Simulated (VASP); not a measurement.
# MoSe2 in VASP: further runs

One slab, MoSe2, is run at these levels: PBE+D3(BJ), PBE; tasks: relaxation of cell and atoms.

All numbers are computed with VASP 6.6.1; they aren't measurements. Logs are shortened: lines on timing, memory, paths and dates and some standing lists are left out, and cuts for length are marked.

## 1. The structure

The cell holds a slab with vacuum, 3 atoms: a = 3.284 Å, b = 3.284 Å, c = 21.225 Å, α = 90.00°, β = 90.00°, γ = 120.00°.

## 2. Relaxation of cell and atoms, PBE+D3(BJ)

Input file INCAR:

```
PREC = Accurate
ENCUT = 600
EDIFF = 1E-7
ISMEAR = 0
SIGMA = 0.03
LREAL = False
LASPH = True
NELM = 80
ALGO = Normal
ISIF = 3
LWAVE = False
LCHARG = False
GGA = PE
IVDW = 12
IBRION = 2
NSW = 90
EDIFFG = -0.005
LATTICE_CONSTRAINTS = .TRUE. .TRUE. .FALSE.
```

Input file KPOINTS:

```
regular mesh
0
Gamma
  12 12 1
```

Input file POSCAR:

```
MoSe2                                   
1.0
    3.2842319270     -0.0000000000      0.0000000000
   -1.6421159635      2.8442282831      0.0000000000
    0.0000000000      0.0000000000     21.2250000000
  Se              Mo            
     2     1
Direct
     0.3333333300000021    0.6666666699999979    0.4210269523349492
     0.3333333300000021    0.6666666699999979    0.5789730476650505
     0.6666666699999979    0.3333333300000021    0.5000000000000000
```

Potentials or basis: VASP PAW PBE potentials, release 64 (Se, Mo_sv).

Command:

```
$ cat potpaw_PBE.64/Se/POTCAR potpaw_PBE.64/Mo_sv/POTCAR > POTCAR
$ mpirun -np 1 vasp_std > vasp.out
```

OUTCAR:

```text
PREC = Accurate
   ENCUT = 600
   EDIFF = 1E-7
   ISMEAR = 0
   LREAL = False
   LASPH = True
   NELM = 80
   ISIF = 3
   GGA = PE
   IVDW = 12
   IBRION = 2
   NSW = 90
   EDIFFG = -0.005
 IVDW          = 12

 ion  position               nearest neighbor table
   1  0.333  0.667  0.421-   3 2.53   3 2.53   3 2.53
   2  0.333  0.667  0.579-   3 2.53   3 2.53   3 2.53
   3  0.667  0.333  0.500-   1 2.53   2 2.53   1 2.53   2 2.53   1 2.53   2 2.53

  LATTYP: Found a hexagonal cell.
 ALAT       =     3.2842319270
 C/A-ratio  =     6.4626982722

  Lattice vectors:

 A1 = (   3.2842319270,   0.0000000000,   0.0000000000)
 A2 = (  -1.6421159635,   2.8442282831,   0.0000000000)
 A3 = (   0.0000000000,   0.0000000000,  21.2250000000)

Analysis of symmetry for initial positions (statically):
=====================================================================
 Subroutine PRICEL returns:
 Original cell was already a primitive cell.

 Routine SETGRP: Setting up the symmetry group for a
 hexagonal supercell.

 Subroutine GETGRP returns: Found 12 space group operations
 (whereof 12 operations were pure point group operations)
 out of a pool of 24 trial point group operations.

The static configuration has the point symmetry D_3h.

Analysis of symmetry for dynamics (positions and initial velocities):
=====================================================================
 Subroutine PRICEL returns:
 Original cell was already a primitive cell.

 Routine SETGRP: Setting up the symmetry group for a
 hexagonal supercell.

 Subroutine GETGRP returns: Found 12 space group operations
 (whereof 12 operations were pure point group operations)
 out of a pool of 24 trial point group operations.

The dynamic configuration has the point symmetry D_3h.

 Subroutine INISYM returns: Found 12 space group operations
 (whereof 12 operations are pure point group operations),
 and found     1 'primitive' translations

----------------------------------------------------------------------------------------

                                     Primitive cell

  volume of cell :     198.2650

  direct lattice vectors                    reciprocal lattice vectors
     3.284231927  0.000000000  0.000000000     0.304485195  0.175794609  0.000000000
    -1.642115963  2.844228283  0.000000000     0.000000000  0.351589219  0.000000000
     0.000000000  0.000000000 21.225000000     0.000000000  0.000000000  0.047114252

  length of vectors
     3.284231927  3.284231929 21.225000000     0.351589219  0.351589219  0.047114252
[... 45 lines left out ...]
  0.416667 -0.000000  0.000000      6.000000
[... 11 lines left out ...]
  0.333333  0.250000  0.000000     12.000000
  0.333333  0.333333  0.000000      2.000000
   k-points           NKPTS =     19   k-points in BZ     NKDIM =     19   number of bands    NBANDS=     17
   number of dos      NEDOS =    301   number of ions     NIONS =      3
   total plane-waves  NPLWV = 141120
   dimension x,y,z NGX =    28 NGY =   28 NGZ =  180
   dimension x,y,z NGXF=    56 NGYF=   56 NGZF=  360
   ions per type =               2   1
   NGX,Y,Z   is equivalent  to a cutoff of  14.17, 14.17, 14.10 a.u.
   NGXF,Y,Z  is equivalent  to a cutoff of  28.35, 28.35, 28.20 a.u.
 SYSTEM =  unknown system
   PREC   = accura    normal or accurate (medium, high low for compatibility)
   ISTART =      0    job   : 0-new  1-cont  2-samecut
   ICHARG =      2    charge: 1-file 2-atom 10-const
   ISPIN  =      1    spin polarized calculation?
   LNONCOLLINEAR =      F non collinear calculations
   LSORBIT =      F    spin-orbit coupling
   LASPH  =      T    aspherical Exc in radial PAW
   ENCUT  =  600.0 eV  44.10 Ry    6.64 a.u.   6.56  6.56 42.39*2*pi/ulx,y,z
   NELM   =     80;   NELMIN=  2; NELMDL= -5     # of ELM steps
   EDIFF  = 0.1E-06   stopping-criterion for ELM
   LREAL  =      F    real-space projection
   EDIFFG = -.5E-02   stopping-criterion for IOM
   NSW    =     90    number of steps for IOM
   IBRION =      2    ionic relax: 0-MD 1-quasi-New 2-CG
   NFREE  =      1    steps in history (QN), initial steepest desc. (CG)
   ISIF   =      3    stress and relaxation
   ISYM   =      2    0-nonsym 1-usesym 2-fastsym
   POTIM  = 0.5000    time-step for ionic-motion
   TEBEG  =    0.0;   TEEND  =   0.0 temperature during run
   PSTRESS=    0.0 pullay stress
   NELECT =      26.0000    total number of electrons
   NUPDOWN=      -1.0000    fix difference up-down
   EMIN   =  10.00;   EMAX   =-10.00  energy-range for DOS
   EFERMI =   0.00;   METHOD = LEGACY
   ISMEAR =     0;   SIGMA  =   0.03  broadening in eV -4-tet -1-fermi 0-gaus
   EFERMI_NEDOS =   21; number of points for ismear=-14 and -15
   IALGO  =     38    algorithm
   IMIX   =      4    mixing-type and parameters
     AMIX     =   0.40;   BMIX     =  1.00
     AMIX_MAG =   1.60;   BMIX_MAG =  1.00
  volume/ion in A,a.u.               =      66.09       445.99
  Fermi-wavevector in a.u.,A,eV,Ry     =   0.831733  1.571748  9.412236  0.691780
  Thomas-Fermi vector in A             =   1.944670
   LORBIT       =      0    0 simple, 1 ext, 2 COOP (PROOUT), +10 PAW based schemes
   GGA     = PE    functional components
   LHFCALC =     F    Hartree Fock is set to
   AEXX    =    0.0000 exact exchange contribution
   IVDW    =    12    specifies the selected vdW correction
   LEPSILON=     F    determine dielectric tensor
   LRPA    =     F    only Hartree local field effects (RPA)
 conjugate gradient relaxation of ions
 non-spin polarized calculation
 Gauss-broadening in eV      SIGMA  =   0.03
  energy-cutoff  :      600.00
  volume of cell :      198.26
 maximum number of plane-waves:      6721
 NGX is ok and might be reduce to    28
   NGX = 13   NGY = 13   NGZ = 85

--------------------------------------- Ionic step        1  -------------------------------------------

 number of electron      26.0000001 magnetization

 Free energy of the ion-electron system (eV)
  ---------------------------------------------------
  ext. energy  EPLUGINS =         0.00000000
  ---------------------------------------------------
  free energy    TOTEN  =       -19.97830627 eV

  energy without entropy =      -19.97830627  energy(sigma->0) =      -19.97830627

------------------------ aborting loop because EDIFF is reached ----------------------------------------

 Edisp (eV)   -1.04144

 E8    (eV) :    -0.4783
[... 237 lines left out ...]
--------------------------------------- Ionic step        7  -------------------------------------------

 number of electron      26.0000001 magnetization

 Free energy of the ion-electron system (eV)
  ---------------------------------------------------
  ext. energy  EPLUGINS =         0.00000000
  ---------------------------------------------------
  free energy    TOTEN  =       -19.97786948 eV

  energy without entropy =      -19.97786948  energy(sigma->0) =      -19.97786948

 E-fermi :  -1.6871     XC(G=0):  -3.7635

 val. band max:       -1.8130753270   @ k =   0.3333   0.3333   0.0000
 cond. band min:      -0.2585702148   @ k =   0.3333   0.3333   0.0000
 fundamental gap:      1.5545051122
 Fermi energy:        -1.6871137700

 k-point     1 :       0.0000    0.0000    0.0000
  band No.  band energies     occupation
      1     -62.6310      2.00000
      2     -36.7984      2.00000
      3     -36.6021      2.00000
      4     -36.6021      2.00000
      5     -16.0916      2.00000
      6     -15.0927      2.00000
[... 403 lines left out ...]
  FREE ENERGIE OF THE ION-ELECTRON SYSTEM (eV)
  ---------------------------------------------------
  free  energy   TOTEN  =       -21.0197524834 eV

  energy  without entropy=      -21.0197524834  energy(sigma->0) =      -21.01975248

 reached required accuracy - stopping structural energy minimisation
```

OSZICAR:

```text
N       E                     dE             d eps       ncg     rms          rms(c)
DAV:   1     0.167377100166E+03    0.16738E+03   -0.14104E+04   894   0.134E+03
DAV:   2    -0.889791238115E+01   -0.17628E+03   -0.17405E+03   902   0.259E+02
DAV:   3    -0.208378709800E+02   -0.11940E+02   -0.11902E+02   893   0.620E+01
DAV:   4    -0.209869750321E+02   -0.14910E+00   -0.14860E+00   840   0.729E+00
[... 52 lines left out ...]
       N       E                     dE             d eps       ncg     rms          rms(c)
DAV:   1    -0.199778699216E+02   -0.31252E-04   -0.16662E-04   646   0.753E-02    0.763E-03
DAV:   2    -0.199778697150E+02    0.20659E-06   -0.11294E-05   678   0.220E-02    0.596E-03
DAV:   3    -0.199778695378E+02    0.17716E-06   -0.11498E-06   806   0.586E-03    0.354E-03
DAV:   4    -0.199778694771E+02    0.60693E-07   -0.52413E-07   544   0.529E-03
   7 F= -.21019752E+02 E0= -.21019752E+02  d E =-.182119E-05
```

CONTCAR:

```text
MoSe2
   1.00000000000000
     3.2833625318398814    0.0000000000000000    0.0000000000000000
    -1.6416812659199407    2.8434753648035058    0.0000000000000000
     0.0000000000000000    0.0000000000000000   21.2250000000000014
  Se              Mo
     2     1
Direct
     0.3333333300000021    0.6666666699999979    0.4210026907504664
     0.3333333300000021    0.6666666699999979    0.5789973092495336
     0.6666666699999979    0.3333333300000021    0.5000000000000000

  0.00000000E+00  0.00000000E+00  0.00000000E+00
  0.00000000E+00  0.00000000E+00  0.00000000E+00
  0.00000000E+00  0.00000000E+00  0.00000000E+00
```

It took 4.6 min on 1 thread of Intel Xeon Platinum 8259CL at 2.50GHz (Skylake/Cascade Lake), shared host; peak memory 0.45 GiB.

Results:

```
Free energy                            : -21.0198 eV
Relaxed volume                         : 66.05 Å³/atom
Relaxed cell                           : a = 3.283 Å, b = 3.283 Å, c = 21.225 Å, α = 90.00°, β = 90.00°, γ = 120.00°
Space group after relaxing (to 0.05 Å) : P-6m2 (No. 187)
Energy gained by relaxing              : 0.0 meV/atom
Ionic steps                            : 7
Band gap on the k mesh                 : 1.55 eV, direct
Dispersion energy per atom             : -0.347 eV
```

Final structure:
```
Se Mo
1.0
     3.28336    0.00000    0.00000
    -1.64168    2.84348    0.00000
     0.00000    0.00000   21.22500
Se Mo
2 1
Direct
  0.33333 0.66667 0.42100
  0.33333 0.66667 0.57900
  0.66667 0.33333 0.50000
```

As with any semilocal functional, this PBE gap is likely too small.

## 3. Relaxation of cell and atoms, PBE+D3(BJ)

This run uses another cell than the first one, of 66.24 Å³/atom, 1.002 times its volume.

Input file INCAR:

```
SYSTEM = MoSe2
ALGO = Normal
EDIFF = 1E-6
EDIFFG = -0.01
ENCUT = 600
GGA = PE
IBRION = 2
ISIF = 3
ISMEAR = 0
IVDW = 12
LASPH = .True.
LATTICE_CONSTRAINTS = .TRUE. .TRUE. .FALSE.
LCHARG = .False.
LREAL = .False.
LWAVE = .False.
NELM = 80
NSW = 90
PREC = Accurate
SIGMA = 0.03
```

Input file KPOINTS:

```
k-points
0
Gamma
  12 12 1
  0 0 0
```

Input file POSCAR:

```
MoSe2
1.0
    3.2880000000      0.0000000000      0.0000000000
   -1.6440000000      2.8474915300      0.0000000000
    0.0000000000      0.0000000000     21.2250000000
Se Mo
2 1
Direct
    0.3333333300      0.6666666700      0.4240282700
    0.3333333300      0.6666666700      0.5759717300
    0.6666666700      0.3333333300      0.5000000000
```

Potentials or basis: VASP PAW PBE potentials, release 64 (Se, Mo_sv).

Command:

```
$ cat potpaw_PBE.64/Se/POTCAR potpaw_PBE.64/Mo_sv/POTCAR > POTCAR
$ mpirun -np 1 vasp_std > vasp.out
```

Wall time 10 min (1 thread of Intel Xeon Platinum 8488C (Sapphire Rapids), shared host); peak memory 0.45 GiB.

Results (log left out):

```yaml
Free_energy: -21.0198 eV
Relaxed_volume: 66.09 Å³/atom
Relaxed_cell: a = 3.284 Å, b = 3.284 Å, c = 21.225 Å, α = 90.00°, β = 90.00°, γ = 120.00°
Space_group_after_relaxing_to_0.05_Å: P-6m2 (No. 187)
Energy_gained_by_relaxing: 22.8 meV/atom
Ionic_steps: 9
Largest_force_after_relaxing: 0.005 eV/Å
Band_gap_on_the_k_mesh: 1.55 eV, direct
Dispersion_energy_per_atom: -0.347 eV
```

Forces in eV/Å, atoms in the order of the input:
```
Se   0.000  0.000 -0.005
Se   0.000  0.000  0.005
Mo   0.000  0.000  0.000
```

Step by step:
```csv
step,energy change (eV),largest force (eV/Å),pressure (GPa),volume (Å³)
1,0.0000,1.1216,1.62,198.72
2,-0.0310,0.2167,-1.16,206.55
3,-0.0500,0.2691,-0.17,203.47
4,-0.0659,0.1039,-0.05,200.03
5,-0.0684,0.0066,0.03,197.96
6,-0.0684,0.0127,0.02,198.09
7,-0.0684,0.0176,0.02,198.19
8,-0.0684,0.0013,-0.03,198.30
9,-0.0684,0.0048,-0.02,198.26
```

Final structure:
```
Se Mo
1.0
     3.28423    0.00000    0.00000
    -1.64212    2.84423    0.00000
     0.00000    0.00000   21.22500
Se Mo
2 1
Direct
  0.33333 0.66667 0.42103
  0.33333 0.66667 0.57897
  0.66667 0.33333 0.50000
```

Levels at points of the mesh, in eV from the valence-band top:
| k point | band 11 | band 12 | band 13 | band 14 | band 15 | band 16 |
| --- | --- | --- | --- | --- | --- | --- |
| (0.00, 0.00, 0.00) | -1.10 | -1.10 | -0.36 | 2.92 | 2.92 | 3.15 |
| (0.50, 0.00, 0.00) | -1.96 | -0.73 | -0.60 | 1.96 | 2.36 | 3.55 |

## 4. Relaxation of cell and atoms, PBE+D3(BJ)

Changes to INCAR since step 3:

```diff
@@ -2,4 +2,4 @@
 ALGO = Normal
-EDIFF = 1E-6
-EDIFFG = -0.01
+EDIFF = 1E-7
+EDIFFG = -0.005
 ENCUT = 600
```

KPOINTS is that of step 3.

Input file POSCAR:

```
MoSe2                                   
1.0
    3.2842319270     -0.0000000000      0.0000000000
   -1.6421159635      2.8442282831      0.0000000000
    0.0000000000      0.0000000000     21.2250000000
  Se              Mo            
     2     1
Direct
     0.3333333300000021    0.6666666699999979    0.4210269523349492
     0.3333333300000021    0.6666666699999979    0.5789730476650505
     0.6666666699999979    0.3333333300000021    0.5000000000000000
```

Command:

```
$ cat potpaw_PBE.64/Se/POTCAR potpaw_PBE.64/Mo_sv/POTCAR > POTCAR
$ mpirun -np 1 vasp_std > vasp.out
```

Wall time 6 min (1 thread of Intel Xeon Platinum 8488C (Sapphire Rapids), shared host); peak memory 0.45 GiB.

It converged, with:

- Free energy: -21.0198 eV
- Relaxed volume: 66.05 Å³/atom
- Relaxed cell: a = 3.283 Å, b = 3.283 Å, c = 21.225 Å, α = 90.00°, β = 90.00°, γ = 120.00°
- Space group after relaxing (to 0.05 Å): P-6m2 (No. 187)
- Energy gained by relaxing: 0.0 meV/atom
- Ionic steps: 7
- Band gap on the k mesh: 1.55 eV, direct
- Dispersion energy per atom: -0.347 eV

Final structure:
```
Se Mo
1.0
     3.28336    0.00000    0.00000
    -1.64168    2.84348    0.00000
     0.00000    0.00000   21.22500
Se Mo
2 1
Direct
  0.33333 0.66667 0.42100
  0.33333 0.66667 0.57900
  0.66667 0.33333 0.50000
```

Levels at points of the mesh, in eV from the valence-band top:
```csv
k point,band 9,band 10,band 11,band 12,band 13,band 14,band 15,band 16,band 17
"(0.00, 0.00, 0.00)",-2.10,-1.94,-1.10,-1.10,-0.36,2.92,2.92,3.15,3.15
"(0.50, 0.00, 0.00)",-3.85,-2.75,-1.96,-0.73,-0.60,1.97,2.36,3.55,4.06
```

A hybrid or GW would open this gap; PBE tends to underestimate it.

## 5. Relaxation of cell and atoms, PBE

This run uses another cell than the first one, of 66.24 Å³/atom, 1.002 times its volume.

Input file INCAR:

```
PREC = Accurate ; ENCUT = 600
EDIFF = 1E-6 ; ISMEAR = 0
SIGMA = 0.03 ; LREAL = False
LASPH = True ; NELM = 80
ALGO = Normal ; ISIF = 3
LWAVE = False ; LCHARG = False
GGA = PE ; IBRION = 2
NSW = 90 ; EDIFFG = -0.01
LATTICE_CONSTRAINTS = .TRUE. .TRUE. .FALSE.
```

Input file KPOINTS:

```
regular mesh
0
Gamma
  12 12 1
```

Input file POSCAR:

```
MoSe2
1.0
    3.2880000000      0.0000000000      0.0000000000
   -1.6440000000      2.8474915300      0.0000000000
    0.0000000000      0.0000000000     21.2250000000
Se Mo
2 1
Direct
    0.3333333300      0.6666666700      0.4240282700
    0.3333333300      0.6666666700      0.5759717300
    0.6666666700      0.3333333300      0.5000000000
```

Command:

```
$ cat potpaw_PBE.64/Se/POTCAR potpaw_PBE.64/Mo_sv/POTCAR > POTCAR
$ mpirun -np 1 vasp_std > vasp.out
```

Run time: 7.7 min. Hardware: 1 thread of AMD EPYC 7R13 (Zen 3), shared host; peak memory 0.41 GiB.

The run converged. Its results:

* Free energy: -19.9892 eV
* Relaxed volume: 67.55 Å³/atom
* Relaxed cell: a = 3.320 Å, b = 3.320 Å, c = 21.225 Å, α = 90.00°, β = 90.00°, γ = 120.00°
* Space group after relaxing (to 0.05 Å): P-6m2 (No. 187)
* Energy gained by relaxing: 30.5 meV/atom
* Ionic steps: 6
* Largest force after relaxing: 0.006 eV/Å
* Band gap on the k mesh: 1.45 eV, direct

Forces in eV/Å, atoms in the order of the input:
```
Se   0.000  0.000 -0.006
Se   0.000  0.000  0.006
Mo   0.000  0.000  0.000
```

Step by step:
```csv
step,energy change (eV),largest force (eV/Å),pressure (GPa),volume (Å³)
1,0.0000,1.2372,2.30,198.72
2,-0.0230,0.4696,-1.66,213.65
3,-0.0806,0.2585,-0.01,206.54
4,-0.0890,0.1262,0.00,204.53
5,-0.0916,0.0135,0.01,202.78
6,-0.0916,0.0057,0.01,202.66
```

Final structure:
```
CELL_PARAMETERS angstrom
3.32040 0.00000 0.00000
-1.66020 2.87555 0.00000
0.00000 0.00000 21.22500
ATOMIC_POSITIONS crystal
Se 0.33333 0.66667 0.42130
Se 0.33333 0.66667 0.57870
Mo 0.66667 0.33333 0.50000
```

Levels at points of the mesh, in eV from the valence-band top:
```tsv
k point	band 11	band 12	band 13	band 14	band 15	band 16
(0.00, 0.00, 0.00)	-1.15	-1.15	-0.25	2.83	2.83	3.06
(0.50, 0.00, 0.00)	-1.87	-0.69	-0.67	1.87	2.28	3.51
```
